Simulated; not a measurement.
A plane-wave DFT run (scalar-relativistic PAW potentials unless the input names others): input and command.

```yaml
crystal:
  lattice:
    - [1.9097517221, 1.1025956708, 6.3696280312]
    - [-1.9097517221, 1.1025956708, 6.3696280312]
    - [0.0, -2.2051913416, 6.3696280312]
  atoms:
    - { symbol: "Y", position: [0.2408306414, 0.2408306414, 0.2408306414] }
    - { symbol: "Y", position: [0.7591693586, 0.7591693586, 0.7591693586] }
    - { symbol: O, position: [0.1218099445, 0.1218099445, 0.1218099445] }
    - { symbol: O, position: [0.8781900555, 0.8781900555, 0.8781900555] }
    - { symbol: F, position: [0.3700743625, 0.3700743625, 0.3700743625] }
    - { symbol: F, position: [0.6299256375, 0.6299256375, 0.6299256375] }
basis:
  ecutwfc: 420
kpoints:
  mp_grid: { grid: [6, 6, 6] }
hamiltonian:
  xc: pbe
scf:
  occupations: { method: gaussian, width: 5.0 }
  max_iter: 100
output:
  forces: true
  eigenvalues: true
  stress: true
magnetization:
  noncollinear: true
  spin_orbit: true
```

```bash
dft run input.yaml --threads 1 --pin off --max-ram 2560MiB --backend cpu --events-out ev --progress --plain --runs-dir out
```

Abridged log:
```
band count auto-derived: 112 (N_el = 48.0; filled up to band 48; 60 by the electrons, moments and atoms)
Pseudopotentials: kind: paw_fr
Pseudopotential: Y, paw_fr, valence charge 11, recommended cutoff 420 eV (normal)#standard-fr
Pseudopotential: O, paw_fr, valence charge 6, recommended cutoff 420 eV (normal)#standard-fr
Pseudopotential: F, paw_fr, valence charge 7, recommended cutoff 420 eV (normal)#standard-fr
Functional definition: PBE
non-collinear run that drives no moment, with spin-orbit: no starting moment large enough to seed its density (crystal.atoms[].spin), no starting occupations that ask for one, no magnetisation constraint and no magnetic field, so the semilocal B_xc is pinned to zero
Crystal: 6 atoms, lattice volume = 80.475 Å³
Basis set: ecut = 420 eV, 1563 PW (Γ), FFT grids on a1−a3, a2−a3, a3, exchange–correlation on 54×54×96 points (8 copies of the dense FFT grid, shifted against one another)
Bands: 112, of which v1, the nominal top of the filled ones, is band 48 counted from 1 (47 counted from 0)
Symmetry: 12 space group operations + 12 with time reversal
Magnetic group: BNS 166.98 (UNI 1328), of the structure as read, at distance tolerance 4.3e-5 Å
k-points: 32 of 216
Projection manifold: j_resolved (fully-relativistic pseudo-atomic orbitals)
Initial density: superposition of atomic densities (chi_scale 0.1, normalization cell, long waves kept (reshape's long-wave potential 0.38 eV rms))
Initial wavefunctions: pseudopotential atomic-orbital guess
Functional: x = pbe(κ = 0.804, μ = 0.21951497), c = pbe(β = 0.06672455)
SCF iter   1: F=—  HF=-10491.125797 eV  |F-HF|=—  |Δ(HF+E_count)|=         —  Δρ=3.60e-1  dr2=1.77e2  dr2_m=0.00e0 (ungated) ethr=3.10e-3  |M|=0.00e0 ∫|m|=0.00e0 μB  |m|>n=0.0e0 m-floor=0.0e0 τ_xc=0.0e0  β_m=0.30  ⟨swp⟩=8.6  Hψ=10848  notcnv=0
spin=Noncollinear: Kerker preconditioning applied to the charge; magnetization (m_x, m_y, m_z) channels mix plain (no charge-response kernel on spin).
SCF iter   2: F=—  HF=-10472.487160 eV  |F-HF|=—  |Δ(HF+E_count)|=    1.86e1  Δρ=6.44e-2  dr2=1.21e1  dr2_m=0.00e0 (ungated) ethr=3.10e-3  |M|=0.00e0 ∫|m|=0.00e0 μB  |m|>n=0.0e0 m-floor=0.0e0 τ_xc=0.0e0  β_m=0.31  ⟨swp⟩=2.0  Hψ=3767  notcnv=0
spin=Noncollinear: Resta preconditioning applied to the charge; magnetization (m_x, m_y, m_z) channels mix plain (no charge-response kernel on spin).
SCF iter   3: F=—  HF=-10470.204614 eV  |F-HF|=—  |Δ(HF+E_count)|=    2.28e0  Δρ=5.30e-2  dr2=2.83e0  dr2_m=0.00e0 (ungated) ethr=3.10e-3  |M|=0.00e0 ∫|m|=0.00e0 μB  |m|>n=0.0e0 m-floor=0.0e0 τ_xc=0.0e0  β_m=0.54  ⟨swp⟩=1.5  Hψ=2285  notcnv=0
SCF iter   4: F=—  HF=-10469.334404 eV  |F-HF|=—  |Δ(HF+E_count)|=   8.70e-1  Δρ=1.80e-2  dr2=2.83e-1  dr2_m=0.00e0 (ungated) ethr=3.10e-3  |M|=0.00e0 ∫|m|=0.00e0 μB  |m|>n=0.0e0 m-floor=0.0e0 τ_xc=0.0e0  β_m=0.49  ⟨swp⟩=2.0  Hψ=2784  notcnv=0
SCF iter   5: F=—  HF=-10469.285418 eV  |F-HF|=—  |Δ(HF+E_count)|=   4.90e-2  Δρ=7.18e-3  dr2=3.83e-2  dr2_m=0.00e0 (ungated) ethr=5.89e-4  |M|=0.00e0 ∫|m|=0.00e0 μB  |m|>n=0.0e0 m-floor=0.0e0 τ_xc=0.0e0  β_m=0.55  ⟨swp⟩=1.2  Hψ=1800  notcnv=0
SCF iter   6: F=—  HF=-10469.285479 eV  |F-HF|=—  |Δ(HF+E_count)|=   6.14e-5  Δρ=2.60e-3  dr2=5.20e-3  dr2_m=0.00e0 (ungated) ethr=7.99e-5  |M|=0.00e0 ∫|m|=0.00e0 μB  |m|>n=0.0e0 m-floor=0.0e0 τ_xc=0.0e0  β_m=0.65  ⟨swp⟩=1.0  Hψ=2080  notcnv=0
SCF iter   7: F=—  HF=-10469.286210 eV  |F-HF|=—  |Δ(HF+E_count)|=   7.31e-4  Δρ=4.39e-4  dr2=1.89e-4  dr2_m=0.00e0 (ungated) ethr=1.08e-5  |M|=0.00e0 ∫|m|=0.00e0 μB  |m|>n=0.0e0 m-floor=0.0e0 τ_xc=0.0e0  β_m=0.83  ⟨swp⟩=2.5  Hψ=2358  notcnv=0
SCF iter   8: F=—  HF=-10469.286338 eV  |F-HF|=—  |Δ(HF+E_count)|=   1.28e-4  Δρ=8.00e-5  dr2=1.24e-5  dr2_m=0.00e0 (ungated) ethr=3.93e-7  |M|=0.00e0 ∫|m|=0.00e0 μB  |m|>n=0.0e0 m-floor=0.0e0 τ_xc=0.0e0  β_m=0.91  ⟨swp⟩=2.2  Hψ=2761  notcnv=0
SCF iter   9: F=—  HF=-10469.286343 eV  |F-HF|=—  |Δ(HF+E_count)|=   5.05e-6  Δρ=2.66e-5  dr2=8.06e-7  dr2_m=0.00e0 (ungated) ethr=2.58e-8  |M|=0.00e0 ∫|m|=0.00e0 μB  |m|>n=0.0e0 m-floor=0.0e0 τ_xc=0.0e0  β_m=0.96  ⟨swp⟩=2.1  Hψ=2526  notcnv=0
SCF iter  10: F=-10469.286343 eV  HF=-10469.286343 eV  |F-HF|=4.01e-9  |Δ(HF+E_count)|=   1.26e-7  Δρ=3.30e-6  dr2=1.08e-8  dr2_m=0.00e0 (ungated) ethr=2.08e-10  |M|=0.00e0 ∫|m|=0.00e0 μB  |m|>n=0.0e0 m-floor=0.0e0 τ_xc=0.0e0  ⟨swp⟩=10.5  Hψ=7763  notcnv=0
SCF 1 converged in 10 iterations: F = -10469.286343 eV  dr2 = 1.08e-8
SCF converged after 10 iterations
Magnetization: |M| = 0.0000 μB, M = (+0.0000, +0.0000, +0.0000) μB
Absolute magnetization: 0.0000 μB (∫|m|)
  site 0: m = (+0.0000, +0.0000, +0.0000) μB, |m| = 0.0000 μB  (R = 0.94 Å)
  site 1: m = (+0.0000, +0.0000, +0.0000) μB, |m| = 0.0000 μB  (R = 0.94 Å)
  site 2: m = (+0.0000, +0.0000, +0.0000) μB, |m| = 0.0000 μB  (R = 0.94 Å)
  site 3: m = (+0.0000, +0.0000, +0.0000) μB, |m| = 0.0000 μB  (R = 0.94 Å)
  site 4: m = (+0.0000, +0.0000, +0.0000) μB, |m| = 0.0000 μB  (R = 1.01 Å)
  site 5: m = (+0.0000, +0.0000, +0.0000) μB, |m| = 0.0000 μB  (R = 1.01 Å)
Free energy (F): -10469.286343 eV
Harris-Foulkes:  -10469.286343 eV  (|F-HF|=4.01e-9)
Internal energy: -10448.696314 eV  (E = F + TS)
E sigma→0 (E₀):  -10458.991328 eV
Entropy (-TS):   -20.590029 eV (-3431.672 meV/atom)
Fermi energy:    10.465632 eV
--- Forces (eV/Å), atoms counted from 1 ---
  atom   1  Y      0.00000000     0.00000000     1.10203189
  atom   2  Y      0.00000000     0.00000000    -1.10203189
  atom   3  O      0.00000000     0.00000000    -0.16308043
  atom   4  O      0.00000000     0.00000000     0.16308043
  atom   5  F      0.00000000     0.00000000    -0.05586675
  atom   6  F      0.00000000     0.00000000     0.05586675
--- Stress (GPa, compression-positive) ---
       20.903019       0.000000       0.000000
        0.000000      20.903019       0.000000
        0.000000       0.000000      19.797731
  P = ⅓ Tr σ = 20.5346 GPa (205.346 kbar)
```

Question: What should be changed?

Answer: The fault is a smearing of electronvolts (scf.occupations: {"method": "gaussian", "width": 0.02} → {"method": "gaussian", "width": 5.0}, the first being the value of the sound run). Setting it back cures it. The run converged all the same, with an energy at zero smearing 690 meV/atom above the reference's, pressure 20.53 GPa, largest force 1.102 eV/Å, gap on the mesh 5.90 eV, so convergence alone doesn't show that an input is right. A reference run from the same start on usual settings converged with pressure 0.00 GPa, largest force 0.005 eV/Å, gap on the mesh 4.98 eV.

Time: 55 s on 1 thread of Intel(R) Xeon(R) Processor @ 2.70GHz (shared host), peak memory 0.79 GiB.